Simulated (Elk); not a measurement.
Band structure of TiCl2

```
Ti Cl
1.0
     3.56100    0.00000    0.00000
    -1.78050    3.08392    0.00000
     0.00000    0.00000    5.87500
Ti Cl
1 2
Direct
  0.00000 0.00000 0.00000
  0.33333 0.66667 0.25000
  0.66667 0.33333 0.75000
```

Atom numbers follow the list: Ti1, Cl2, Cl3.

The geometry is COD entry 9009121, unchecked; take it as a test cell. Its inner coordinates are ideal values, not refined ones.

These are results of DFT, PBE, all-electron APW+lo, Dirac cores, scalar-relativistic bands with second-variational spin-orbit coupling (Elk 11.2.3 with local patches), not measurements.

Sampling and basis: a Γ-centred 9×9×5 k mesh, Fermi–Dirac smearing of 0.0544 eV, R·Kmax = 8 on the mean sphere radius, lmax = 10, no spin polarisation; Elk's stock basis has no local orbital for empty d or f shells, so empty levels can lie too high; no run of a second program bears this one out, and levels, gaps and moments can depend on Elk's basis and start; second-variational spin–orbit splittings of p shells run somewhat low.

Points in fractions of the reciprocal vectors of this cell: Γ (0, 0, 0), M (0.5, 0, 0), K (0.333, 0.333, 0), A (0, 0, 0.5), L (0.5, 0, 0.5), H (0.333, 0.333, 0.5). The path joins them by straight lines in the order Γ–M–K–Γ–A–L–H–A–L; legs that retrace an earlier one aren't tabulated. Energies are in eV from the Fermi level.

(1) Is there a gap?

(2) List the levels between -8 and 6 eV at the symmetry points.

## Answers

(1) none: bands cross the Fermi level, a metal.

(2) 
Γ: -7.45 (×2), -5.41 (×2), -5.34 (×2), -4.31 (×2), -4.17 (×4), -0.10 (×4), 0.05 (×2), 1.32 (×2), 1.34 (×2), 2.35 (×2), 3.82 (×2)
M: -7.32 (×2), -6.43 (×2), -5.73 (×2), -5.57 (×2), -5.33 (×2), -5.15 (×2), -0.82 (×2), 0.86 (×2), 1.00 (×2), 1.77 (×2), 2.03 (×2), 4.39 (×2), 5.08 (×2)
K: -6.74 (×2), -6.46 (×2), -6.40 (×2), -5.62 (×2), -5.60 (×2), -5.51 (×2), 0.39 (×2), 0.49 (×2), 0.53 (×2), 1.62 (×4), 5.22 (×2)
A: -6.52 (×2), -5.59 (×2), -5.34 (×2), -5.28 (×2), -4.36 (×2), -4.27 (×2), -0.12 (×2), -0.12 (×2), 0.15 (×2), 1.46 (×2), 1.48 (×2), 3.84 (×2), 3.95 (×2)
L: -7.40 (×2), -6.91 (×2), -5.56 (×2), -5.49 (×2), -5.00 (×2), -4.91 (×2), -0.83 (×2), 0.86 (×2), 0.99 (×2), 1.60 (×2), 2.11 (×2), 3.76 (×2), 4.57 (×2)
H: -6.72 (×2), -6.69 (×2), -6.44 (×2), -5.91 (×2), -5.25 (×2), -5.24 (×2), 0.39 (×2), 0.42 (×2), 0.45 (×2), 1.89 (×4), 5.79 (×2), 5.81 (×2)

The Elk run behind this (3 atoms in its input) took 5.8 min of wall time on one thread (processor not recorded). Launch command: `OMP_NUM_THREADS=1 elk`.
